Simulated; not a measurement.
**CdTe: from supercell energies to defect levels (N on the Te site)**

Theory: DFT LDA, scalar-relativistic, plane waves, PAW. Run with 420 eV cutoff, 2×2×2 k-mesh, shifted by half a step, Gaussian smearing of 0.01 eV, collinear spin in charge 0 alone.

Host crystal, relaxed:

```yaml
crystal:
  lattice:
    - [0.00000, 3.20459, 3.20459]
    - [3.20459, 0.00000, 3.20459]
    - [3.20459, 3.20459, 0.00000]
  atoms:
    - { symbol: Cd, position: [0.00000, 0.00000, 0.00000] }
    - { symbol: Te, position: [0.75000, 0.75000, 0.75000] }
```

The N on the Te site was set at (0.750, 0.750, 0.750) of the host cell, in a supercell of 32 sites (1053 Å³), relaxed at fixed cell in each charge q, from a start with the atoms near it displaced at random. In charges 0, -1 some atom moved by up to 0.6 Å, so the relaxed defect can differ in kind from the start: near the site, 4 Cd at 2.77 Å became 3 Cd at 2.16 Å, 1 Cd at 2.17 Å (charge 0); 4 Cd at 2.17 Å (charge -1). The host's Kohn–Sham gap is 0.61 eV and its static dielectric constant 11.9 (mean). For each charge: the supercell's free energy over the neutral one with q electrons exchanged at the valence band top, F(q) − F(0) + qE_v; the image-charge term; and the term that aligns the potential far from the defect with the host's.

Spin-orbit coupling is left out, which matters for the bands and energies of heavy elements.

| q | F(q) − F(0) + qE_v (eV) | image charge (eV) | alignment (eV) |
| --- | --- | --- | --- |
| 0 | 0.000 | 0.000 | 0.000 |
| -1 | -0.707 | 0.172 | 0.256 |

Task: Add the terms and find the levels between neighbouring charges, ε(q/q′) = [A(q′) − A(q)]/(q − q′), with and without the two corrections.

Result: A(q): 0.000 eV for 0, -0.279 eV for -1.
| level | corrected (eV over E_v) | uncorrected (eV) |
| --- | --- | --- |
| (0/-1) | -0.28 | -0.71 |

As a check, a point charge in a simple cubic cell of this volume has q²αe²/(2εL) = 0.169 q² eV (e² = 14.40 eV Å, α = 2.837, L = 10.17 Å); the shape of the real cell can change it somewhat. The term grows as q², so it pushes donor levels down and acceptor levels up. The program doubts the alignment for q = -1, so levels beside it are uncertain by about that term.

Task: Which of these charges is lowest with the Fermi level at the valence band top, at mid-gap and at the conduction band bottom?

Result: The line A(q) + qE_F that lies lowest gives the charge: -1 at E_F = 0.00 eV, -1 at E_F = 0.31 eV, -1 at E_F = 0.61 eV. (0/-1) falls outside this Kohn–Sham gap, so the change of charge isn't reached within it; the real gap is usually wider and may hold a localised level, while a level that comes from a carrier in the host's bands only marks the band edge and moves with it. In charge 0 the cell has partly filled levels, from a carrier spread over the host's bands, a defect level that the small cell broadens into a band, or a degenerate defect level, so the levels beside it are doubtful. In charge 0 the extra carrier may sit in the host's bands, sampled away from their edge; a term of -0.28 eV would put the level beside it at that edge (it also undoes corrections that don't apply to a spread carrier) and isn't included above. Charges beyond those computed could lie lower near the band edges.

Cost: 3 runs of about 2.1 core-hours in all, on Intel Xeon Processor @ 2.70GHz (shared hosts).